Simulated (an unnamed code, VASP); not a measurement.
# CdTe in VASP and in the unnamed code

Contents of INCAR:

```
SYSTEM = CdTe
PREC = Accurate
ENCUT = 520
EDIFF = 1E-7
ISMEAR = 0
SIGMA = 0.05
LREAL = .FALSE.
LASPH = .TRUE.
NELM = 100
ALGO = Fast
ISIF = 2
LWAVE = .FALSE.
LCHARG = .TRUE.
GGA = PE
LELF = .TRUE.
LVHAR = .TRUE.
NBANDS = 26
```

The input KPOINTS:

```
regular mesh
0
G
  9 9 6
  0 0 0
```

File POSCAR:

```
CdTe
1.0
    4.8898574892      0.0000000000      0.0000000000
   -2.4449287446      4.2347408065      0.0000000000
    0.0000000000      0.0000000000      7.5673089433
Cd Te
2 2
Direct
    0.3333333300      0.6666666700      0.0332487731
    0.6666666700      0.3333333300      0.5332487731
    0.3333333300      0.6666666700      0.3417512269
    0.6666666700      0.3333333300      0.8417512269
```

Input for the unnamed code:

```yaml
crystal:
  lattice:
    - [4.8898574892, 0.0, 0.0]
    - [-2.4449287446, 4.2347408065, 0.0]
    - [0.0, 0.0, 7.5673089433]
  atoms:
    - { symbol: Cd, position: [0.33333333, 0.66666667, 0.0332487731] }
    - { symbol: Cd, position: [0.66666667, 0.33333333, 0.5332487731] }
    - { symbol: Te, position: [0.33333333, 0.66666667, 0.3417512269] }
    - { symbol: Te, position: [0.66666667, 0.33333333, 0.8417512269] }
basis:
  ecutwfc: 420
kpoints:
  mp_grid: { grid: [9, 9, 6] }
hamiltonian:
  xc: pbe
scf:
  occupations: { method: gaussian, width: 0.05 }
output:
  forces: true
  stress: true
  eigenvalues: true
```

Alike in both runs: task single point; functional PBE; k mesh 9 × 9 × 6; occupations gaussian, width 0.05 eV; no spin polarisation.

```csv
,VASP,unnamed code
version,VASP 6.6.1,unnamed code
potentials or method,"VASP PAW PBE potentials, release 64 (Cd, Te)","scalar-relativistic, plane waves, PAW"
plane-wave cutoff (eV),520,420
valence electrons in the cell,36,72
```

The unnamed code gave:

* gap on the k mesh at the Fermi level (eV): 0.51
* least direct gap on the mesh (eV): 0.51
* pressure (GPa): 5.1
* largest component of the traceless stress (GPa): 17.07
* rms of the force components (eV/Å): 3.294

**Question.** Estimate VASP's values.

**Answer.** gap on the k mesh at the Fermi level (eV): 0.50; least direct gap on the mesh (eV): 0.50; pressure (GPa): 5.2; largest component of the traceless stress (GPa): 17.30; rms of the force components (eV/Å): 3.335.

Atom by atom the forces differ by 0.041 eV/Å (rms over components). The two sets of potentials don't hold the same shells in valence.

Caveats: spin-orbit coupling is left out, which moves the levels of the heavy elements; forces of over 1 eV/Å show positions far from the minimum, so gaps and moduli don't describe the material at rest.
